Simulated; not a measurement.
Crystal: TlCl.

```
CELL_PARAMETERS angstrom
3.83400 0.00000 0.00000
0.00000 3.83400 0.00000
0.00000 0.00000 3.83400
ATOMIC_POSITIONS crystal
Tl 0.00000 0.00000 0.00000
Cl 0.50000 0.50000 0.50000
```

```yaml
Program: an electronic-structure code
Task: relaxation of cell and atoms
Functional: PBE
Dispersion: D4
Potentials_or_basis: all-electron LAPW, scalar-relativistic
Basis_error_allowed: 0.001 eV/atom
k_mesh: 7 × 7 × 7
Occupations: fermi-dirac, width 0.05 eV
Spin: no spin polarisation
```

At the start: volume 28.18 Å³/atom.

Where does the relaxation end?

Over 10 steps the energy falls by 75.8 meV/atom and the volume is 30.83 Å³/atom (+9.4 %); space group Pm-3m (No. 221, to 0.05 Å).

The path:
```csv
step,energy change (eV),largest force (eV/Å),volume (Å³)
1,0.0000,0.0000,56.36
2,-0.0014,0.0000,57.26
3,-0.0024,0.0000,57.65
4,-0.0378,0.0000,59.08
5,-0.1321,0.0000,63.32
6,-0.1484,0.0000,62.23
7,-0.1486,0.0000,61.17
8,-0.1516,0.0000,61.74
9,-0.1517,0.0000,61.65
10,-0.1516,0.0000,61.65
```

Final structure:
```cif
data_structure
_symmetry_space_group_name_H-M 'P 1'
_symmetry_Int_Tables_number 1
_cell_length_a 3.9504
_cell_length_b 3.9504
_cell_length_c 3.9504
_cell_angle_alpha 90.000
_cell_angle_beta 90.000
_cell_angle_gamma 90.000
_cell_volume 61.65
loop_
_atom_site_label
_atom_site_type_symbol
_atom_site_fract_x
_atom_site_fract_y
_atom_site_fract_z
_atom_site_occupancy
Tl1 Tl 0.00000 0.00000 0.00000 1
Cl1 Cl 0.50000 0.50000 0.50000 1
```

Timing: the PBE+D4 cell relaxation behind this (2 atoms in its input) took 85 s on one thread of Intel Xeon at 2.5 GHz (Skylake/Cascade Lake), with a peak memory of 0.31 GiB. Command: `dft run input.yaml --threads 1 --pin off --max-ram 3072MiB --backend cpu --events-out ev --progress --plain --runs-dir out`. The host was shared, and the program was a development build.
